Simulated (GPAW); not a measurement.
Write an ASE script for GPAW 26.7.0 that does the following.

* Task: relaxation of cell and atoms
* Functional: RPBE
* Potentials or basis: the program's PAW data sets (release 1.2.1) made for this functional
* Cutoff: 800 eV
* Basis: pw
* k mesh: 8 × 8 × 8
* Occupations: fermi-dirac, width 0.05 eV
* Spin: no spin polarisation
* Maxiter: 150
* Optimizer: LBFGS
* Fmax: 0.02 eV/Å
* Max steps: 60
* Convergence: density=1e-05 forces=0.0001

Crystal: NaCl.

```
Cl Na
1.0
     3.50219    0.00000    0.00000
     0.00000    3.50219    0.00000
     0.00000    0.00000    3.50219
Cl Na
1 1
Direct
  0.50000 0.50000 0.50000
  0.00000 0.00000 0.00000
```

Measurements of this composition are mostly on another form, of space group No. 225.

The input as run:

run.py

```python
from ase import Atoms
from ase.filters import FrechetCellFilter
from ase.io import write
from ase.optimize import LBFGS
from gpaw import GPAW, PW

atoms = Atoms(['Cl', 'Na'],
              cell=[[3.50219, 0.0, 0.0],
                    [0.0, 3.50219, 0.0],
                    [0.0, 0.0, 3.50219]],
              scaled_positions=[[0.5, 0.5, 0.5],
                                [0.0, 0.0, 0.0]],
              pbc=True)

calc = GPAW(mode=PW(800),
            xc='RPBE',
            kpts={'size': (8, 8, 8), 'gamma': True},
            occupations={'name': 'fermi-dirac', 'width': 0.05},
            nbands=15,
            convergence={'density': 1e-05, 'forces': 0.0001},
            maxiter=150,
            txt='gpaw.txt')
atoms.calc = calc
opt = LBFGS(FrechetCellFilter(atoms), trajectory='relax.traj', logfile='-')
done = opt.run(fmax=0.02, steps=60)
calc.write('gs.gpw')
write('result.traj', atoms)
print('Converged:', done)
print('Cell:', atoms.cell.cellpar().round(4))
print('Volume:', round(atoms.get_volume(), 4))
print(atoms.get_scaled_positions().round(5))
```

Potentials or basis: the program's PAW data sets (release 1.2.1) made for this functional, pw.

Command:

```sh
$ OMP_NUM_THREADS=1 python run.py
```

Results of the run:

The relaxed volume is 23.05 Å³/atom. The relaxed cell is a = 3.586 Å, b = 3.586 Å, c = 3.586 Å, α = 90.00°, β = 90.00°, γ = 90.00° and the space group after relaxing (to 0.05 Å) is Pm-3m (No. 221). The energy gained by relaxing is 9.7 meV/atom, the ionic steps are 3 and the pressure after relaxing is 0.1 GPa. The band gap on the k mesh is 4.04 eV, indirect (least direct gap 4.47 eV).

Caveat: the real-space grid changes only in steps as the cell moves.

It took 51 s on 1 thread of Arm Neoverse V1, on a shared host, peak memory 0.21 GiB.
